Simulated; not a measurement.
# What DFT gives for RbAlO$_{2}$

```
O Al Rb
1.0
     0.00000    3.95110    3.95110
     3.95110    0.00000    3.95110
     3.95110    3.95110    0.00000
O Al Rb
4 2 2
Direct
  0.12500 0.12500 0.12500
  0.62500 0.12500 0.12500
  0.12500 0.12500 0.62500
  0.12500 0.62500 0.12500
  0.00000 0.00000 0.00000
  0.25000 0.25000 0.25000
  0.50000 0.50000 0.50000
  0.75000 0.75000 0.75000
```

Level: PBE, no spin polarisation; 420 eV; 6×6×6 Γ-centred mesh; fermi-dirac occupations (width 0.1175 eV); the program, fixed geometry.

Question: What is the band gap?

Answer: The gap is 3.78 eV, indirect (the least direct gap found is 3.79 eV). A semilocal functional usually gives too small a gap.

Question: How is the charge shared?

Answer: Bader charges in e: Rb +0.83, Al +2.53, O -1.68. In the mean Al gives up most and O takes most.

Question: Is it stable against the elements?

Answer: -2.46 eV an atom against the elements' usual phases (free molecules for gases, crystals otherwise, with no correction for O₂ or N₂), so it is bound against them; other compounds may still compete. Relaxing would lower it.

Question: Is the cell too large or too small?

Answer: The pressure is 8.4 GPa (compression positive), so with the atoms held at these fractions the cell would first expand.

Question: Which orbitals make up the band edges?

Answer: Within 0.7 eV of the edges, the states project mainly on O p (97 %) below the gap and on Rb s (72 %) and O s (18 %) above it.

Origin: a database entry at a rescaled volume.

Timing: the run behind this (8 atoms in its input) took 60 s (wall time) on one thread (processor not recorded). The program was a development build.
